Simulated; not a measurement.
**Varying the input for BeSe**

The reference input for the program (plane-wave DFT with PAW):

```yaml
crystal:
  lattice:
    - [0.0, 2.5839687382, 2.5839687382]
    - [2.5839687382, 0.0, 2.5839687382]
    - [2.5839687382, 2.5839687382, 0.0]
  atoms:
    - { symbol: Be, position: [0.0, 0.0, 0.0] }
    - { symbol: Se, position: [0.25, 0.25, 0.25] }
basis:
  ecutwfc: 420
kpoints:
  mp_grid: { grid: [6, 6, 6] }
hamiltonian:
  xc: pbe
scf:
  occupations: { method: gaussian, width: 0.1 }
output:
  forces: true
  stress: true
  eigenvalues: true
```

Command:

```bash
dft run input.yaml --threads 1 --pin off --max-ram 1331MiB --backend cpu --events-out ev --progress --plain --runs-dir out
```

The run converges in 7 SCF iterations on 16 irreducible k-points: pressure 0.47 GPa, gap on the sampled k-points 2.66 eV.

These settings were drawn at random to show what each does; none of the numbers is a converged property of the crystal. Each trial's input is given as a difference from the reference's; energies are extrapolated to zero smearing where there is one, and pressure is positive in compression. Charged cells sit in a uniform background, and their pressures hang on that convention.

Trial 1 (volume scaled):

```diff
 crystal:
   lattice:
-    - [0.0, 2.5839687382, 2.5839687382]
-    - [2.5839687382, 0.0, 2.5839687382]
-    - [2.5839687382, 2.5839687382, 0.0]
+    - [0.0, 2.7071970527, 2.7071970527]
+    - [2.7071970527, 0.0, 2.7071970527]
+    - [2.7071970527, 2.7071970527, 0.0]
 kpoints:
-  mp_grid: { grid: [6, 6, 6] }
+  mp_grid: { kspacing: 1.5 }
 hamiltonian:
+  hubbard:
+    sites: [{ species: Se, l: p, u_eff: 1.7 }]
+    projectors: ortho-atomic
 scf:
-  occupations: { method: gaussian, width: 0.1 }
+  occupations: { method: gaussian, width: "0.01 Ry" }
+  max_iter: 40
 output:
+  populations: true
```

The run converges in 7 SCF iterations on 3 irreducible k-points: pressure -1.96 GPa, gap on the sampled k-points 3.33 eV. Under a U the state reached may not be the lowest.

Trial 2 (one atom moved):

```diff
 crystal:
   atoms:
-    - { symbol: Se, position: [0.25, 0.25, 0.25] }
+    - { symbol: Se, position: [0.2596750397, 0.2596750397, 0.2403249603] }
 kpoints:
-  mp_grid: { grid: [6, 6, 6] }
+  mp_grid: { kspacing: 0.9 }
 hamiltonian:
-  xc: pbe
+  xc: pbesol
 scf:
-  occupations: { method: gaussian, width: 0.1 }
+  occupations: { method: methfessel_paxton, width: "0.005 Ry" }
+  eigensolver: { kind: davidson }
+  max_iter: 54
```

The run converges in 5 SCF iterations on 8 irreducible k-points: pressure 0.26 GPa, largest force 0.365 eV/Å, gap on the sampled k-points 2.93 eV.

Trial 3:

```diff
 crystal:
   atoms:
-    - { symbol: Be, position: [0.0, 0.0, 0.0] }
+    - { symbol: Be2+, position: [0.0, 0.0, 0.0] }
 basis:
-  ecutwfc: 420
+  ecutwfc: 650
 hamiltonian:
-  xc: pbe
+  xc: pbesol
 scf:
+  max_iter: 75
```

The program refuses the input:

```text
Error: YAML parse error: error: line 7 column 17: `Be2+` is not an element symbol (H … Og, case-exact)
```

Next try, with these keys changed back:

```diff
 crystal:
   atoms:
-    - { symbol: Be2+, position: [0.0, 0.0, 0.0] }
+    - { symbol: Be, position: [0.0, 0.0, 0.0] }
```

The run converges in 6 SCF iterations on 16 irreducible k-points: pressure -1.69 GPa, gap on the sampled k-points 2.51 eV.

Trial 4:

```diff
 basis:
+  precision: f64
 hamiltonian:
-  xc: pbe
+  xc: rpbe
+  hubbard: { sites: [{ species: Se, l: p, u_eff: 5.3 }] }
 scf:
+  max_iter: 30
+  convergence: { dr2_threshold: "1e-11 eV" }
```

The run converges in 9 SCF iterations on 16 irreducible k-points: pressure 0.53 GPa, gap on the sampled k-points 4.58 eV.

Trial 5 (volume scaled):

```diff
 crystal:
   lattice:
-    - [0.0, 2.5839687382, 2.5839687382]
-    - [2.5839687382, 0.0, 2.5839687382]
-    - [2.5839687382, 2.5839687382, 0.0]
+    - [0.0, 2.8345137333, 2.8345137333]
+    - [2.8345137333, 0.0, 2.8345137333]
+    - [2.8345137333, 2.8345137333, 0.0]
 basis:
-  ecutwfc: 420
+  ecutwfc: 700
 hamiltonian:
-  xc: pbe
+  xc: rpbe
 output:
+  dos: { projected: true }
```

The run converges in 7 SCF iterations on 16 irreducible k-points: pressure -10.67 GPa, gap on the sampled k-points 2.62 eV.

Trial 6:

```diff
+total_charge: 0.5
 basis:
-  ecutwfc: 420
+  ecutwfc: 450
```

The run converges in 7 SCF iterations on 16 irreducible k-points: pressure 3.97 GPa (with the neutralising background of the charged cell), no gap.

Wall time of the runs with 2 atoms in the input, where recorded: PBE+U single point, 1.4 s; PBE single point (2 runs), 2.2 to 2.6 s each; PBEsol single point (2 runs), 2 to 3.1 s each; RPBE+U single point, 3.6 s; RPBE single point, 5.8 s. They ran on one thread (processor not recorded). The times give a sense of scale, and aren't a controlled comparison. The program was a development build.
